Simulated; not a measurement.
# CuRhO2: stress in a strained cell

Aim: deform CuRhO2 (equal xx and yy strain of +1 %) and compute stress, forces and field gradients with LAPW, PAW and all-electron datasets made for the crystal.

Computed with an electronic-structure code (DFT PBEsol, scalar-relativistic, unless a step's input says otherwise).

2 further runs of the same task are left out: 2 that didn't finish. Runs told in other sessions of the task aren't counted.

### 1 The system as given

Symmetry: R-3m, No. 166, trigonal system. Conventional cell: a = 3.075 Å, b = 3.075 Å, c = 17.165 Å, α = 90.00°, β = 90.00°, γ = 120.00°. Around Cu (site symmetry -3m) lie 2 O at 1.91 Å. Rh (site symmetry -3m) is surrounded by 6 O at 2.02 Å. O (site symmetry 3m) is surrounded by 1 Cu at 1.91 Å and 3 Rh at 2.02 Å.

Coordinates:

```cif
data_structure
_symmetry_space_group_name_H-M 'P 1'
_symmetry_Int_Tables_number 1
_cell_length_a 5.9908
_cell_length_b 5.9908
_cell_length_c 5.9908
_cell_angle_alpha 29.742
_cell_angle_beta 29.742
_cell_angle_gamma 29.742
_cell_volume 46.85
loop_
_atom_site_label
_atom_site_type_symbol
_atom_site_fract_x
_atom_site_fract_y
_atom_site_fract_z
_atom_site_occupancy
Cu1 Cu 0.00000 0.00000 0.00000 1
Rh1 Rh 0.50000 0.50000 0.50000 1
O1 O 0.11100 0.11100 0.11100 1
O2 O 0.88900 0.88900 0.88900 1
```

Atoms are numbered in the order of the input: Cu1, Rh2, O3, O4.

### 2 The deformed structure

Space group R-3m before, R-3m after.

### 3 LAPW, all electrons

The input, input.yaml:

```yaml
crystal:
  lattice:
    - [1.5528754119, 0.896553037, 5.72167]
    - [-1.5528754119, 0.896553037, 5.72167]
    - [0.0, -1.7931060741, 5.72167]
  atoms:
    - { symbol: Cu, position: [0.0, 0.0, 0.0] }
    - { symbol: Rh, position: [0.5, 0.5, 0.5] }
    - { symbol: O, position: [0.111, 0.111, 0.111] }
    - { symbol: O, position: [0.889, 0.889, 0.889] }
kpoints:
  mp_grid: { grid: [14, 14, 14] }
  band_path:
    path:
      - [0.0, 0.0, 0.0]
      - [0.5, 0.5, 0.5]
      - [0.816964599, 0.183035401, 0.5]
      - [0.5, -0.183035401, 0.183035401]
      - [0.5, 0.0, 0.0]
      - [0.0, 0.0, 0.0]
      - [0.3415177005, -0.3415177005, 0.0]
      - [0.6584822995, 0.0, 0.3415177005]
      - [0.5, 0.0, 0.5]
    npoints: 5
scf:
  occupations: { method: fermi_dirac, width: 0.05 }
hamiltonian:
  xc: pbesol
  pseudopotentials: { kind: all_electron, lapw: { basis_error: 0.001 } }
output:
  forces: true
  stress: true
  eigenvalues: true
```

Run with:

```bash
dft run input.yaml --threads 1 --pin off --max-ram 4096MiB --backend cpu --events-out ev --progress --plain --runs-dir out
```

The log of the run:

```text
LAPW: plane waves up to 11.012 Å⁻¹, error target 1.0e-3 eV per atom; small_component_spin mean_spin; O in spheres of 0.853 Å, 8 of its electrons in bands, Dirac shells []; Cu in spheres of 1.052 Å, 19 of its electrons in bands, Dirac shells []; Rh in spheres of 1.053 Å, 35 of its electrons in bands, Dirac shells []
Engine: dft
Pseudopotentials: kind: all_electron
Pseudopotential: Cu, LAPW, valence charge 19, Koelling and Harmon's equation, gaussian nucleus
Pseudopotential: Rh, LAPW, valence charge 35, Koelling and Harmon's equation, gaussian nucleus
Pseudopotential: O, LAPW, valence charge 8, Koelling and Harmon's equation, gaussian nucleus
Functional definition: PBEsol
  exchange = pbesol_x
  correlation = pbesol_c
Crystal: 4 atoms, lattice volume = 47.795 Å³
Basis set: ecut = 461.98194089556716 eV, 1095 PW (Γ), FFT grids on a1−a3, a2−a3, a3, exchange–correlation at level 2
Bands: 42, of which v1, the nominal top of the filled ones, is band 35 counted from 1 (34 counted from 0)
Symmetry: 12 space group operations
Space group: R-3m (ITA 166), of the structure as read, at distance tolerance 3.6e-5 Å
k-points: 288 of 2744
Non-local potential: Cu, projectors of the file, none
Non-local potential: Rh, projectors of the file, none
Non-local potential: O, projectors of the file, none
Initial density: superposition of atomic densities (chi_scale 0.1, normalization cell, long waves kept (reshape's long-wave potential 0.73 eV rms))
Initial wavefunctions: plane waves of lowest kinetic energy (no species holds an atomic orbital)
Functional: x = pbesol(κ = 0.804, μ = 0.12345679012345678), c = pbesol(β = 0.046)
iter 1 solved again at ethr=1.40e-2 eV; its pass at ethr=1.00e-1 eV (dr2=9.82e0 eV) is discarded
SCF iter   1: F=—  HF=-179206.097976 eV  |F-HF|=—  |Δ(HF+E_count)|=         —  Δρ=1.37e-1  dr2=9.83e0  ethr=1.40e-2  ⟨swp⟩=2.0  Hψ=76335  notcnv=0
preconditioner: auto → LDOS  [metal: Δε(μ)=0.038 eV  Ē_g=11.925 eV  σ=0.050 eV  W_gap=0.18  n_scr=22 (ndim 8)  ℏωp=30.4 eV  f_vac=0.109  D(μ)=1.31/eV (n_scr^D=4)  β→1.0]
SCF iter   2: F=—  HF=-179205.906185 eV  |F-HF|=—  |Δ(HF+E_count)|=   1.92e-1  Δρ=1.18e-1  dr2=7.60e0  ethr=1.40e-2  ⟨swp⟩=3.0  Hψ=35955  notcnv=0
preconditioner: auto → Resta (q_TF=auto, 2.907 Å⁻¹)  ε∞=7.1  [insulator: Δε(μ)=0.501 eV  Ē_g=12.261 eV  σ=0.050 eV  W_gap=0.98  n_scr=22 (ndim 8)  ℏωp=30.4 eV  f_vac=0.110  D(μ)=0.01/eV (n_scr^D=0)  ε∞_Penn≈7.1  β→0.5]
iter 3 solved again at ethr=5.73e-4 eV; its pass at ethr=1.09e-2 eV (dr2=4.01e-1 eV) is discarded
SCF iter   3: F=—  HF=-179202.294939 eV  |F-HF|=—  |Δ(HF+E_count)|=    3.61e0  Δρ=2.83e-2  dr2=4.03e-1  ethr=5.73e-4  ⟨swp⟩=2.0  Hψ=60917  notcnv=0
SCF iter   4: F=—  HF=-179202.136515 eV  |F-HF|=—  |Δ(HF+E_count)|=         —  Δρ=1.73e-2  dr2=2.75e-1  ethr=5.73e-4  ⟨swp⟩=2.5  Hψ=37639  notcnv=0
the basis was enlarged: its passes take 827.0 KiB over the memory plan, 1 of 1 planned eigensolver slots
SCF iter   5: F=—  HF=-179202.063732 eV  |F-HF|=—  |Δ(HF+E_count)|=   7.28e-2  Δρ=6.25e-3  dr2=6.26e-2  ethr=3.92e-4  ⟨swp⟩=2.0  Hψ=35885  notcnv=0
SCF iter   6: F=—  HF=-179202.052666 eV  |F-HF|=—  |Δ(HF+E_count)|=   1.11e-2  Δρ=2.44e-3  dr2=9.72e-3  ethr=8.94e-5  ⟨swp⟩=2.0  Hψ=36842  notcnv=0
SCF iter   7: F=—  HF=-179202.050927 eV  |F-HF|=—  |Δ(HF+E_count)|=   1.74e-3  Δρ=1.24e-3  dr2=7.88e-4  ethr=1.39e-5  ⟨swp⟩=2.0  Hψ=35612  notcnv=0
SCF iter   8: F=—  HF=-179202.050709 eV  |F-HF|=—  |Δ(HF+E_count)|=   2.18e-4  Δρ=5.84e-4  dr2=2.34e-4  ethr=1.13e-6  ⟨swp⟩=2.0  Hψ=35439  notcnv=0
SCF iter   9: F=—  HF=-179202.050676 eV  |F-HF|=—  |Δ(HF+E_count)|=   3.28e-5  Δρ=9.79e-5  dr2=8.70e-6  ethr=3.34e-7  ⟨swp⟩=2.0  Hψ=35437  notcnv=0
SCF iter  10: F=—  HF=-179202.050675 eV  |F-HF|=—  |Δ(HF+E_count)|=   1.14e-6  Δρ=3.69e-5  dr2=9.08e-7  ethr=1.24e-8  ⟨swp⟩=2.0  Hψ=35437  notcnv=0
SCF iter  11: F=—  HF=-179202.050674 eV  |F-HF|=—  |Δ(HF+E_count)|=   8.49e-7  Δρ=1.11e-5  dr2=5.64e-8  ethr=1.30e-9  ⟨swp⟩=2.2  Hψ=35519  notcnv=0
SCF iter  12: F=-179202.050674 eV  HF=-179202.050674 eV  |F-HF|=4.35e-8  |Δ(HF+E_count)|=   2.67e-8  Δρ=4.63e-6  dr2=1.43e-8  ethr=8.06e-11  ⟨swp⟩=3.0  Hψ=36595  notcnv=0
SCF 1 converged in 12 iterations: F = -179202.050674 eV  dr2 = 1.43e-8
the search or the solves at the SCF's close seem to have found levels that the self-consistency loop had missed (the run counts 4). By its estimate they hold under 1e-12 electrons; where the run keeps them, the occupations were computed again with them
NSCF: frozen V_eff on 41 k-points
SCF converged after 12 iterations
Free energy (F): -179202.050674 eV
Harris-Foulkes:  -179202.050674 eV  (|F-HF|=4.35e-8)
Internal energy: -179202.050625 eV  (E = F + TS)
E sigma→0 (E₀):  -179202.050650 eV
Entropy (-TS):   -0.000049 eV (-0.012 meV/atom)
Fermi energy:    13.023692 eV
--- Per-component energies (eV) ---
  E_band       = -9401.680005
  E_kinetic    = 185376.376465
  E_xc         = -5967.340216
  E_electrostatic = -358611.086875  (all electrons and nuclei)
  E_smearing   = -0.000049  (= −TS)
  E_closure    = 0.000000  (closes the sum)
  E_atoms      = -179176.627082  (free atoms, spherical and without spin; not in F)
  Σ components = -179202.050674   (vs F -179202.050674, Δ=0.00e0)
  Basis errors (estimates in eV, not in F): energy 4.6e-4 per atom: plane waves 4.2e-4 (2.5e-4 summed), levels above the bands 1.3e-98, relativity 6.0e-8, radial functions 4.1e-5, core shells 1.3e-8; eigenvalues (radial functions only) 7.6e-6; not estimated: angular momenta, meshes, grids; target (lapw.basis_error) 1.0e-3; muffin-tin radii O 0.853 Å, Cu 1.052 Å, Rh 1.053 Å
--- Forces (eV/Å), atoms counted from 1 ---
  atom   1  Cu    -0.00000000     0.00000000     0.00000000
  atom   2  Rh    -0.00000000    -0.00000000    -0.00000000
  atom   3  O     -0.00000000     0.00000000    -1.08612673
  atom   4  O      0.00000000    -0.00000000     1.08612673
  max |Σ_I F_I| component: 3.49e-29 eV/Å
--- Stress (GPa, compression-positive) ---
       -2.309500      -0.000000       0.000000
       -0.000000      -2.309500       0.000000
        0.000000       0.000000     -10.685080
  P = ⅓ Tr σ = -5.1014 GPa (-51.014 kbar)
--- Band table (eV; the first three rows and the last of 288) ---
  k-point 0: bands = ["-579.5851", "-492.6781", "-492.6781", "-465.8870", "-465.8870", "-465.8196", "-284.1873", "-284.1873", "-284.0118", "-284.0118", "-283.9851", "-98.8909", "-65.9263", "-56.5865", "-56.3540", "-56.3540", "-33.8790", "-33.8790", "-33.6955", "-7.5311", "-5.9408", "4.4972", "5.5622", "5.5622", "8.5094", "9.1178", "9.4746", "9.4746", "10.6256", "10.6256", "10.7966", "10.7966", "11.0868", "11.0868", "12.0785", "14.3632", "15.7448", "15.7448", "18.9789", "20.7449", "24.7005", "28.7154"]
  k-point 1: bands = ["-579.5851", "-492.6781", "-492.6781", "-465.8870", "-465.8870", "-465.8196", "-284.1873", "-284.1873", "-284.0118", "-284.0118", "-283.9851", "-98.8908", "-65.9257", "-56.5865", "-56.3543", "-56.3541", "-33.8872", "-33.8809", "-33.6941", "-7.4818", "-5.9653", "4.5689", "5.5392", "5.6140", "8.5815", "8.8916", "9.2897", "9.4639", "10.6613", "10.6848", "10.7939", "10.8057", "11.1712", "11.2345", "12.0898", "14.4308", "15.5634", "15.6952", "19.1993", "20.8593", "24.8809", "27.5316"]
  k-point 2: bands = ["-579.5851", "-492.6781", "-492.6781", "-465.8870", "-465.8870", "-465.8196", "-284.1873", "-284.1873", "-284.0118", "-284.0118", "-283.9851", "-98.8908", "-65.9239", "-56.5864", "-56.3552", "-56.3543", "-33.9103", "-33.8861", "-33.6903", "-7.3421", "-6.0331", "4.7747", "5.5015", "5.7595", "8.1900", "8.8418", "8.9246", "9.5945", "10.6668", "10.7616", "10.7750", "10.8363", "11.3557", "11.5728", "12.1246", "14.5641", "15.1897", "15.5670", "19.7187", "21.1938", "25.1173", "25.7224"]
  k-point 287: bands = ["-579.5851", "-492.6781", "-492.6781", "-465.8870", "-465.8870", "-465.8196", "-284.1873", "-284.1873", "-284.0118", "-284.0118", "-283.9851", "-98.8909", "-65.9263", "-56.5865", "-56.3540", "-56.3540", "-33.8790", "-33.8790", "-33.6955", "-7.4322", "-6.0930", "5.3912", "5.6117", "5.6117", "6.9270", "9.0484", "9.0484", "9.2449", "10.7159", "10.7159", "10.9161", "10.9161", "11.4267", "11.4267", "12.6340", "15.2874", "15.5309", "15.5309", "17.4166", "21.1747", "25.4556", "28.4842"]
```

It took 3.7 min on 1 thread of Intel Xeon Platinum 8488C (Sapphire Rapids), shared host; peak memory 2.4 GiB.

Result: pressure -5.10 GPa; gap 0.65 eV; largest force 1.086 eV/Å.

### 4 PAW with frozen cores

The input, input.yaml:

```yaml
crystal:
  lattice:
    - [1.5528754119, 0.896553037, 5.72167]
    - [-1.5528754119, 0.896553037, 5.72167]
    - [0.0, -1.7931060741, 5.72167]
  atoms:
    - { symbol: Cu, position: [0.0, 0.0, 0.0] }
    - { symbol: Rh, position: [0.5, 0.5, 0.5] }
    - { symbol: O, position: [0.111, 0.111, 0.111] }
    - { symbol: O, position: [0.889, 0.889, 0.889] }
kpoints:
  mp_grid: { grid: [14, 14, 14] }
scf:
  occupations: { method: fermi_dirac, width: 0.05 }
hamiltonian:
  xc: pbesol
  pseudopotentials: { kind: paw }
output:
  forces: true
  stress: true
  eigenvalues: true
  efg: { contact_densities: true }
  write_density: true
  write_potential: true
  elf: true
  volumetric_format: npy
```

Run with:

```bash
dft run input.yaml --threads 1 --pin off --max-ram 4096MiB --backend cpu --events-out ev --progress --plain --runs-dir out
```

The log of the run:

```text
basis.fft_grid_basis auto: the FFT boxes are laid along the combinations [[1, -1, 0], [0, 1, 0], [0, -1, 1]] of the cell's own vectors, 3.106, 5.996 and 3.106 Å long. The dense box has 24×45×24 points. Along the cell's own vectors, as sized, it would have 45×45×45, 3.52 times as many. Of the 12 symmetry operations that the crystal satisfies within crystal.symmetry.tolerance (time reversal apart; of a slab, those that keep its plane) the dense box along the cell's own vectors carries 12, and the one as laid loses 8 of those. basis.fft_grid_basis: typed keeps the cell's own vectors: state it where this run's energies or levels are differenced outside the engine with another run's, or held beside a run that keeps those vectors. Those combinations have planes normal to reciprocal vector 3, as the cell's own vectors have. Each planar average written beside output.write_density, output.write_potential has a row for each plane of the box: 24. The volumetric files lie along those combinations, not along the cell's own vectors: a cube or XSF file states them, and fields.json those of NumPy files.
Rh: output.efg is read without spin–orbit coupling, which moves field gradients at and beside such atoms by some per cent and up to a factor of two; PAW files take it under magnetization.noncollinear and magnetization.spin_orbit
[... 1 set-up line as earlier in the session ...]
Pseudopotentials: kind: paw
Pseudopotential: Cu, paw, valence charge 19, recommended cutoff 420 eV (normal)
Pseudopotential: Rh, paw, valence charge 17, recommended cutoff 420 eV (normal)
Pseudopotential: O, paw, valence charge 6, recommended cutoff 420 eV (normal)
[... 3 set-up lines as earlier in the session ...]
Crystal: 4 atoms, lattice volume = 47.795 Å³
Basis set: ecut = 420 eV, 937 PW (Γ), FFT grids on a1−a2, a2, −a2+a3, exchange–correlation on 48×90×48 points (8 copies of the dense FFT grid, shifted against one another)
Bands: 29, of which v1, the nominal top of the filled ones, is band 24 counted from 1 (23 counted from 0)
[... 2 set-up lines as earlier in the session ...]
k-points: 288 of 2744
Non-local potential: Cu, projectors of the file, l = 0: 3, l = 1: 2, l = 2: 3, l = 3: 1
Non-local potential: Rh, projectors of the file, l = 0: 3, l = 1: 2, l = 2: 2, l = 3: 1
Non-local potential: O, projectors of the file, l = 0: 2, l = 1: 2, l = 2: 1
PAW form: soft (Blöchl's): semilocal exchange-correlation on the pseudo side does not see the compensation charge
PAW frozen core: Cu, regenerated for the run's functional, and the local potential with it (the file was generated under x = pbe(κ = 0.804, μ = 0.2195149727645171), c = pbe(β = 0.06672455060314922))
PAW frozen core: Rh, regenerated for the run's functional, and the local potential with it (the file was generated under x = pbe(κ = 0.804, μ = 0.2195149727645171), c = pbe(β = 0.06672455060314922))
PAW frozen core: O, regenerated for the run's functional, and the local potential with it (the file was generated under x = pbe(κ = 0.804, μ = 0.2195149727645171), c = pbe(β = 0.06672455060314922))
PAW one-centre angular grid: Cu, 590 points (default); XC on 64 Gauss nodes
PAW one-centre angular grid: Rh, 590 points (default); XC on 64 Gauss nodes
PAW one-centre angular grid: O, 110 points (default); XC on 64 Gauss nodes
Initial density: superposition of atomic densities (neutral atoms: chi_scale 0, normalization atom), corrected by the library's trained network
Initial wavefunctions: pseudopotential atomic-orbital guess
[... 1 set-up line as earlier in the session ...]
SCF iter   1: F=—  HF=-14046.619655 eV  |F-HF|=—  |Δ(HF+E_count)|=         —  Δρ=1.77e-2  dr2=1.08e-1  ethr=1.77e-3  ⟨swp⟩=6.0  Hψ=33531  notcnv=0
preconditioner: auto → none  [insulator: Δε(μ)=0.623 eV  Ē_g=9.815 eV  σ=0.050 eV  W_gap=0.99  n_scr=16 (ndim 8)  ℏωp=30.4 eV  f_vac=0.035  D(μ)=0.00/eV (n_scr^D=0)  ε∞_Penn≈10.6]
SCF iter   2: F=—  HF=-14046.603817 eV  |F-HF|=—  |Δ(HF+E_count)|=   1.58e-2  Δρ=1.11e-2  dr2=4.90e-2  ethr=2.24e-4  ⟨swp⟩=2.0  Hψ=16597  notcnv=0  defer=110
SCF iter   3: F=—  HF=-14046.592196 eV  |F-HF|=—  |Δ(HF+E_count)|=   1.16e-2  Δρ=3.92e-3  dr2=6.70e-3  ethr=1.02e-4  ⟨swp⟩=2.0  Hψ=13739  notcnv=0  defer=110
SCF iter   4: F=—  HF=-14046.591337 eV  |F-HF|=—  |Δ(HF+E_count)|=   8.59e-4  Δρ=1.76e-3  dr2=8.10e-4  ethr=1.39e-5  ⟨swp⟩=2.0  Hψ=10421  notcnv=0  defer=110
SCF iter   5: F=—  HF=-14046.591269 eV  |F-HF|=—  |Δ(HF+E_count)|=   6.84e-5  Δρ=1.08e-3  dr2=2.71e-4  ethr=1.69e-6  ⟨swp⟩=2.3  Hψ=13868  notcnv=0  defer=108
SCF iter   6: F=—  HF=-14046.591240 eV  |F-HF|=—  |Δ(HF+E_count)|=   2.88e-5  Δρ=4.13e-4  dr2=1.97e-5  ethr=5.65e-7  ⟨swp⟩=2.0  Hψ=11114  notcnv=0  defer=108
SCF iter   7: F=—  HF=-14046.591259 eV  |F-HF|=—  |Δ(HF+E_count)|=   1.90e-5  Δρ=7.59e-5  dr2=1.08e-6  ethr=4.11e-8  ⟨swp⟩=2.4  Hψ=13351  notcnv=0  defer=108
SCF iter   8: F=-14046.591259 eV  HF=-14046.591259 eV  |F-HF|=1.08e-8  |Δ(HF+E_count)|=   2.62e-7  Δρ=1.38e-5  dr2=3.68e-8  ethr=2.08e-10  ⟨swp⟩=7.5  Hψ=56285  notcnv=0
SCF 1 converged in 8 iterations: F = -14046.591259 eV  dr2 = 3.68e-8
SCF converged after 8 iterations
Free energy (F): -14046.591259 eV
Harris-Foulkes:  -14046.591259 eV  (|F-HF|=1.08e-8)
Internal energy: -14046.591210 eV  (E = F + TS)
E sigma→0 (E₀):  -14046.591235 eV
Entropy (-TS):   -0.000049 eV (-0.012 meV/atom)
Fermi energy:    12.401399 eV
--- Per-component energies (eV) ---
  E_band       = -665.575243
  E_kinetic    = 1218.143969
  E_local      = -7558.126791  (includes V_loc(G=0)·N_el)
  E_nonlocal   = 851.934169
  E_hartree    = 3098.294537
  E_xc         = -450.607622
  E_vxc        = -574.128549  (∫ρ·V_xc dr)
  E_paw        = -5459.114269  (= ΣΔE_a)
  E_vpaw       = -800.006876  (= ΣTr[D̂ρ^β])
  E_aug_tail   = 0.006306  (compensation charges beyond the density's cutoff)
  E_ewald      = -5747.674488
  E_core_change = 0.552978  (= ΣΔE_core)
  E_smearing   = -0.000049  (= −TS)
  E_closure    = 0.000000  (closes the sum)
  Σ components = -14046.591259   (vs F -14046.591259, Δ=0.00e0)
--- Forces (eV/Å), atoms counted from 1 ---
  atom   1  Cu    -0.00000000     0.00000000    -0.00000000
  atom   2  Rh     0.00000000     0.00000000    -0.00000000
  atom   3  O      0.00000000     0.00000000    -1.08773227
  atom   4  O     -0.00000000    -0.00000000     1.08773227
  max |Σ_I F_I| component: 2.22e-16 eV/Å
--- Stress (GPa, compression-positive) ---
       -2.331338      -0.000000      -0.000000
       -0.000000      -2.331338       0.000000
       -0.000000       0.000000     -10.671623
  P = ⅓ Tr σ = -5.1114 GPa (-51.114 kbar)
--- PAW observables at the nuclei: V_zz in 10²¹ V/m², potentials from the cell's mean, atoms counted from 1 ---
  atom   1  Cu V_zz =    -2.634698   η = 0.0000   by run symmetry: allowed
            electrostatic potential = -3758.273890 V   contact ρ = 147250.608324 e/Å³
  atom   2  Rh V_zz =    -0.527158   η = 0.0000   by run symmetry: allowed
            electrostatic potential = -7017.981520 V   contact ρ = 788656.662190 e/Å³
  atom   3  O  V_zz =    +0.115835   η = 0.0000   by run symmetry: allowed
            electrostatic potential = -624.788949 V   contact ρ = 2143.548492 e/Å³
  atom   4  O  V_zz =    +0.115835   η = 0.0000   by run symmetry: allowed
            electrostatic potential = -624.788949 V   contact ρ = 2143.548492 e/Å³
--- Band table (eV; the first three rows and the last of 288) ---
  k-point 0: bands = ["-99.5081", "-66.5468", "-57.2175", "-56.9610", "-56.9610", "-34.5078", "-34.5078", "-34.3153", "-8.1578", "-6.5561", "3.8757", "4.9423", "4.9423", "7.8952", "8.4956", "8.8602", "8.8602", "10.0127", "10.0127", "10.1797", "10.1797", "10.4666", "10.4666", "11.4577", "13.7396", "15.1240", "15.1240", "18.3619", "20.1180"]
  k-point 1: bands = ["-99.5081", "-66.5462", "-57.2175", "-56.9613", "-56.9611", "-34.5160", "-34.5096", "-34.3139", "-8.1081", "-6.5809", "3.9475", "4.9191", "4.9940", "7.9673", "8.2735", "8.6746", "8.8447", "10.0510", "10.0726", "10.1751", "10.1888", "10.5510", "10.6140", "11.4690", "13.8072", "14.9426", "15.0743", "18.5821", "20.2325"]
  k-point 2: bands = ["-99.5080", "-66.5444", "-57.2174", "-56.9622", "-56.9613", "-34.5391", "-34.5148", "-34.3101", "-7.9674", "-6.6496", "4.1538", "4.8814", "5.1397", "7.5733", "8.2261", "8.3080", "8.9727", "10.0581", "10.1461", "10.1551", "10.2233", "10.7354", "10.9519", "11.5039", "13.9409", "14.5691", "14.9465", "19.1006", "20.5675"]
  k-point 287: bands = ["-99.5081", "-66.5468", "-57.2175", "-56.9610", "-56.9610", "-34.5077", "-34.5077", "-34.3153", "-8.0593", "-6.7082", "4.7709", "4.9922", "4.9922", "6.3103", "8.4320", "8.4320", "8.6222", "10.1080", "10.1080", "10.2944", "10.2944", "10.8071", "10.8071", "12.0143", "14.6667", "14.9112", "14.9112", "16.7924", "20.5599"]
```

It took 19 s on 1 thread of Intel Xeon Platinum 8488C (Sapphire Rapids), shared host; peak memory 0.66 GiB.

This run gives: pressure -5.11 GPa; gap on the k mesh 0.66 eV; largest force 1.088 eV/Å; Vzz Cu1 -2.63 (η = 0.00), Rh2 -0.53 (η = 0.00), O3 0.12 (η = 0.00) (10²¹ V/m²).

The fields are shown in the conventional cell of this run's space group, carried over from its grid by interpolation.

Density in a lattice plane of the grid's cell (edges 3.11 and 17.17 Å, at 0.000 of the third edge), which holds Cu and Rh and O.

Values in e/Å³, 12 rows by 6 columns:
```
 3.54  1.24  0.19  0.08  0.19  1.24
 0.40  0.33  0.58  1.12  0.56  0.33
 0.03  0.06  0.18  0.30  0.18  0.06
 0.07  0.11  0.29  0.54  0.28  0.11
 0.14  0.12  0.18  0.26  0.18  0.12
15.09  6.96  0.63  0.23  0.63  6.96
 0.14  0.12  0.18  0.26  0.18  0.12
 0.07  0.11  0.28  0.54  0.29  0.11
 0.03  0.06  0.18  0.30  0.18  0.06
 0.40  0.33  0.56  1.12  0.58  0.33
 3.54  1.24  0.19  0.08  0.19  1.24
70.12  8.97  0.32  0.08  0.32  8.97
```
Columns run along the first of these edges and rows up along the second, over one cell in 6 and 12 even steps from the bottom left corner. Atoms in the plane (fractional): Cu at (0.00, 0.00), Rh at (1.00, 0.50), O at (1.00, 0.11), O at (0.00, 0.89).

ELF in the same plane.

Values, 12 rows by 6 columns:
```
0.80 0.77 0.24 0.05 0.24 0.77
0.36 0.19 0.20 0.36 0.20 0.19
0.01 0.04 0.22 0.40 0.22 0.04
0.13 0.16 0.18 0.20 0.18 0.16
0.17 0.10 0.22 0.40 0.22 0.10
0.77 0.73 0.22 0.07 0.22 0.73
0.17 0.10 0.22 0.40 0.22 0.10
0.13 0.16 0.18 0.20 0.18 0.16
0.01 0.04 0.22 0.40 0.22 0.04
0.36 0.19 0.20 0.36 0.20 0.19
0.80 0.77 0.24 0.05 0.24 0.77
0.93 0.36 0.18 0.13 0.18 0.36
```
Columns run along the first of these edges and rows up along the second, over one cell in 6 and 12 even steps from the bottom left corner. Atoms in the plane (fractional): Cu at (0.00, 0.00), Rh at (1.00, 0.50), O at (1.00, 0.11), O at (0.00, 0.89).

Both are smooth fields of the valence electrons: close to the nuclei they are not physical.

Maxima of ELF outside the ion cores: 0.86 in the shell around O, 0.6 Å from O; 0.85 on the O–Cu line, 0.6 Å from O; 0.84 on the O–Rh line, 0.7 Å from O.

[end of part 1 of 2]
